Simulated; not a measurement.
Ti2CN:

```xyz
4
Lattice="1.5136 0.8739 4.9555 -1.5136 0.8739 4.9555 0.0000 -1.7478 4.9555" Properties=species:S:1:pos:R:3 pbc="T T T"
Ti    0.0000    0.0000    3.7280
Ti    0.0000    0.0000   11.1385
N     0.0000    0.0000    7.4333
C     0.0000    0.0000    0.0000
```

The cell comes from a database or a generator and needn't be the stable form of this composition.

Base run:

```yaml
Program: an electronic-structure code
Functional: PBEsol
Potentials_or_basis: built-in PAW
Cutoff: "420 eV (not typed: the program's choice for these potentials)"
k_mesh: 10 × 10 × 10
Occupations: fermi-dirac, width 0.05 eV
Spin: no spin polarisation
```

Its results: band gap on the k mesh none (metal or under the smearing width); pressure -6.7 GPa; largest force 0.102 eV/Å.

Problem. The run is repeated on the same cell with these changes: hubbard terms from none to Ti d U = 2 eV; hubbard projectors from none to ortho-atomic (the default). What comes out?

Solution. Band gap on the k mesh none (metal or under the smearing width); pressure -4.0 GPa; largest force 0.046 eV/Å.

Caveats: the PAW data sets come from PBE, with cores solved anew for the run's functional, which leaves a small shift of forces and pressure; the density of states is complete only up to the lowest level of the last band computed; U without spin polarisation on a metal has little footing (some runs).

Cost: of two timed runs behind this (inputs of 4 atoms), the shorter took 8 s of wall time and the longer 11 s, on 2 threads of Arm Neoverse V2. Launch command: `dft run input.yaml --threads 2 --pin off --max-ram 5632MiB --backend cpu --events-out ev --progress --plain --runs-dir out`. The hosts were shared, so the times are rough. The program was a development build.
